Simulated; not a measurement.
## Cu2Se: levels along high-symmetry lines

```yaml
crystal:
  lattice:
    - [0.00000, 2.89227, 2.89227]
    - [2.89227, 0.00000, 2.89227]
    - [2.89227, 2.89227, 0.00000]
  atoms:
    - { symbol: Cu, position: [0.50000, 0.50000, 0.50000] }
    - { symbol: Cu, position: [0.75000, 0.75000, 0.75000] }
    - { symbol: Se, position: [0.00000, 0.00000, 0.00000] }
```

Atoms are numbered in the order listed.

The conventional cell has a = 5.785 Å, b = 5.785 Å, c = 5.785 Å, α = 90.00°, β = 90.00°, γ = 90.00°. Cu (atom 1) has 4 Cu at 2.50 Å as nearest neighbours. Cu (atom 2) is surrounded by 4 Cu at 2.50 Å and 4 Se at 2.50 Å. Se (atom 3) has 4 Cu at 2.50 Å as nearest neighbours.

The cell is the one relaxed in the Materials Project (mp-22297), not relaxed further here; entries there can be hypothetical.

All numbers below come from DFT, PBEsol, all-electron LAPW, scalar-relativistic.

The runs use a Γ-centred 10×10×10 k mesh, Fermi–Dirac smearing of 0.03 eV, basis error target 0.5 meV/atom, no spin polarisation.

Points in fractions of the reciprocal vectors of this cell: Γ (0, 0, 0), X (-0.5, -0.5, 0), U (-0.375, -0.375, 0.25), K (-0.375, 0, 0.375), L (0, 0, 0.5), W (-0.5, -0.25, 0.25). The path joins them by straight lines in the order Γ–X–U–K–Γ–L–W–X; legs that retrace an earlier one aren't tabulated. Energies are in eV from the Fermi level.

Question: Metal or insulator at this level of theory?

Answer: No gap opens: metallic or semimetallic.

Question: Tabulate bands 28 to 34, counted from the lowest band of the run, along the path.

Answer: 
```tsv
k (1/Å)	point	band 28	band 29	band 30	band 31	band 32	band 33	band 34
0.00	Γ	-1.68	-1.68	-0.20	-0.20	-0.20	5.33	5.33
0.27		-1.69	-1.55	-0.39	-0.39	0.67	4.33	5.45
0.54		-1.73	-1.56	-0.88	-0.88	1.14	3.64	5.38
0.81		-1.79	-1.68	-1.39	-1.39	0.18	3.68	6.76
1.09	X	-1.83	-1.74	-1.60	-1.60	-0.11	3.58	7.93
1.18		-1.82	-1.74	-1.60	-1.59	0.01	3.64	7.83
1.28		-1.83	-1.73	-1.61	-1.57	0.31	3.84	7.59
1.37		-1.83	-1.70	-1.61	-1.51	0.69	4.13	7.14
1.47	U	-1.73	-1.67	-1.61	-1.38	1.06	4.39	6.54
1.64		-1.72	-1.67	-1.60	-1.38	1.69	4.27	5.41
1.80		-1.74	-1.68	-1.58	-1.43	2.66	3.38	5.15
1.97		-1.72	-1.67	-1.60	-1.38	1.69	4.27	5.41
2.14	K	-1.73	-1.67	-1.61	-1.38	1.06	4.39	6.54
2.42		-1.65	-1.52	-1.49	-0.61	1.96	3.76	5.07
2.71		-1.65	-1.43	-1.04	-0.08	1.79	3.58	4.66
3.00		-1.67	-1.52	-0.43	-0.10	0.52	4.53	5.12
3.29	Γ	-1.68	-1.68	-0.20	-0.20	-0.20	5.33	5.33
3.52		-1.69	-1.56	-0.20	-0.20	0.22	4.71	5.26
3.76		-1.70	-1.52	-0.19	-0.19	0.77	4.29	4.74
3.99		-1.73	-1.60	-0.18	-0.18	0.83	4.11	4.11
4.23	L	-1.75	-1.66	-0.18	-0.18	0.78	3.86	3.86
4.42		-1.74	-1.63	-0.78	-0.40	1.54	3.20	4.26
4.61		-1.73	-1.62	-1.34	-0.94	2.51	2.77	5.14
4.80		-1.74	-1.68	-1.58	-1.43	2.66	3.38	5.15
5.00	W	-1.78	-1.75	-1.63	-1.58	2.67	3.90	4.86
5.13		-1.77	-1.76	-1.62	-1.57	1.84	4.56	4.87
5.27		-1.79	-1.76	-1.62	-1.57	0.83	4.07	6.33
5.40		-1.82	-1.75	-1.61	-1.59	0.13	3.71	7.69
5.54	X	-1.83	-1.74	-1.60	-1.60	-0.11	3.58	7.93
```

Cost: the run behind this (3 atoms in its input) needed 71 s of wall time on one thread (processor not recorded). The command was `dft run input.yaml --threads 1 --pin off --max-ram 3072MiB --backend cpu --events-out ev --progress --plain --runs-dir out`. The program was a development build.
